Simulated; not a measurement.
The system is La3AlN.

```
CELL_PARAMETERS angstrom
5.09752 0.00000 0.00000
0.00000 5.09752 0.00000
0.00000 0.00000 5.09752
ATOMIC_POSITIONS crystal
La 0.50000 0.00000 0.50000
La 0.00000 0.50000 0.50000
La 0.50000 0.50000 0.00000
Al 0.00000 0.00000 0.00000
N 0.50000 0.50000 0.50000
```

The cell comes from a database or a generator and needn't be the stable form of this composition.

Base run:

```yaml
Program: an electronic-structure code
Functional: PBEsol
Potentials_or_basis: built-in PAW
Cutoff: "420 eV (not typed: the program's choice for these potentials)"
k_mesh: 5 × 5 × 5
Occupations: fermi-dirac, width 0.05 eV
Spin: no spin polarisation
Hubbard_terms: La f U = 1 eV
```

Its results: band gap on the k mesh none (metal or under the smearing width); pressure -2.2 GPa.

The run is repeated on the same cell with these changes: hubbard terms from La f U = 1 eV to La f U = 6 eV. What comes out?

Band gap on the k mesh none (metal or under the smearing width); pressure -0.5 GPa.

Caveats: the magnetic or orbital state may not be the lowest; U without spin polarisation on a metal has little footing; the PAW data sets come from PBE, with cores solved anew for the run's functional, which leaves a small shift of forces and pressure; the density of states is complete only up to the lowest level of the last band computed.

Run times: of two timed runs behind this (inputs of 5 atoms), the shorter took 3.3 s of wall time and the longer 3.5 s, on 2 threads of Intel Xeon 6975P-C (Granite Rapids). Launch command: `dft run input.yaml --threads 2 --pin off --max-ram 5632MiB --backend cpu --events-out ev --progress --plain --runs-dir out`. The hosts were shared, and the program was a development build.
